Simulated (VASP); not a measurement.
Input of a VASP 6.6.1 run:

The input INCAR:

```
SYSTEM = PtS
ALGO = Normal ; EDIFF = 1E-7
ENCUT = 520 ; GGA = PS
ISIF = 2 ; ISMEAR = 0
LASPH = .TRUE. ; LCHARG = .FALSE.
LREAL = .FALSE. ; LWAVE = .FALSE.
NELM = 60 ; PREC = Accurate
SIGMA = 0.02
```

KPOINTS

```
k-points
0
G
  10 10 6
  0 0 0
```

File POSCAR:

```
PtS
1.0
    3.4944617300      0.0000000000      0.0000000000
    0.0000000000      3.4944617300      0.0000000000
    0.0000000000      0.0000000000      6.1162938900
Pt S
2 2
Direct
    0.5000000000      0.0000000000      0.5000000000
    0.0000000000      0.5000000000      0.0000000000
    0.0000000000      0.0000000000      0.7500000000
    0.0000000000      0.0000000000      0.2500000000
```

Potentials or basis: VASP PAW PBE potentials, release 64 (Pt, S).

The run is started by

```console
$ cat potpaw_PBE.64/Pt/POTCAR potpaw_PBE.64/S/POTCAR > POTCAR
$ mpirun -np 1 vasp_std > vasp.out
```

(1) Predict the pressure.

(2) Predict the band gap on the k mesh.

Results:

(1) -3.1 GPa.

(2) 0.36 eV, direct.

Caveat: the PAW data sets were made with another functional, which shifts forces and pressure a little; spin-orbit coupling is left out, which moves the levels of the heavy elements.

Cost: the PBEsol single point behind this (4 atoms in its input) took 63 s (wall time) on one MPI rank of Intel Xeon Platinum 8488C (Sapphire Rapids). The host was shared, so the time is rough.
